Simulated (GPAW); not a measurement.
A run of GPAW 26.7.0:

File run.py:

```python
import numpy as np
from ase import Atoms
from ase.dft.bandgap import bandgap
from ase.io import write
from ase.units import GPa
from gpaw import GPAW, PW, setup_paths
from gpaw.spinorbit import soc_eigenstates

setup_paths.insert(0, '.')

atoms = Atoms(['Te', 'Te', 'Sn', 'Sn', 'Zr', 'Zr'],
              cell=[[4.09707926, 0.0, 0.0],
                    [0.0, 4.09707926, 0.0],
                    [0.0, 0.0, 8.78583658]],
              scaled_positions=[[0.0, 0.5, 0.38058654],
                                [0.5, 0.0, 0.61941346],
                                [0.5, 0.5, 0.0],
                                [0.0, 0.0, 0.0],
                                [0.0, 0.5, 0.73643463],
                                [0.5, 0.0, 0.26356537]],
              pbc=True)

calc = GPAW(mode=PW(600),
            xc='PBEsol',
            kpts={'size': (7, 7, 3), 'gamma': True},
            occupations={'name': 'fermi-dirac', 'width': 0.05},
            nbands=53,
            convergence={'density': 1e-05, 'energy': 1e-05},
            maxiter=150,
            txt='gpaw.txt')
atoms.calc = calc
energy = atoms.get_potential_energy()
forces = atoms.get_forces()
stress = atoms.get_stress()
calc.write('gs.gpw')
write('result.traj', atoms)
print(f'Energy: {energy:.6f} eV')
print('Forces (eV/A):')
print(forces.round(4))
print('Stress (GPa):', (stress / GPa).round(3))
print('Fermi level:', round(calc.get_fermi_level(), 4), 'eV')
print(f'Gap: {bandgap(calc)[0]:.4f} eV, direct: {bandgap(calc, direct=True)[0]:.4f} eV')

path = atoms.cell.bandpath('GXMGZRAZ,XR,MA', npoints=100, eps=1e-4)
bs_calc = calc.fixed_density(kpts=path, symmetry='off', nbands=81,
                             convergence={'bands': 'CBM+6.0', 'eigenstates': 1e-6}, txt='bands.txt')
bs = bs_calc.band_structure()
bs.write('bs.json')
print(f'Gap on the path: {bandgap(bs_calc)[0]:.4f} eV')

soc = soc_eigenstates(bs_calc, theta=0, phi=0)
np.savetxt('soc_bands.dat', soc.eigenvalues(), fmt='%.4f')
mesh = soc_eigenstates('gs.gpw', theta=0, phi=0)
np.savetxt('soc_mesh.dat', mesh.eigenvalues(), fmt='%.4f')
print('Fermi level with spin-orbit coupling:', round(mesh.fermi_level, 4), 'eV')
```

Potentials or basis: PAW data sets generated in the run's folder for this functional, pw.

Run with:

```bash
$ gpaw-setup -f PBEsol Sn Te Zr
$ OMP_NUM_THREADS=1 python run.py
```

Hardware: 1 thread of Arm Neoverse V1, with other jobs on the host.

Task: Estimate the wall time of this run.

Result: Wall time 11 min on 1 thread of Arm Neoverse V1, with other jobs on the host, peak memory 1.3 GiB. Counts: scf iterations 18, plane waves 4959, bands 53, k points 20.
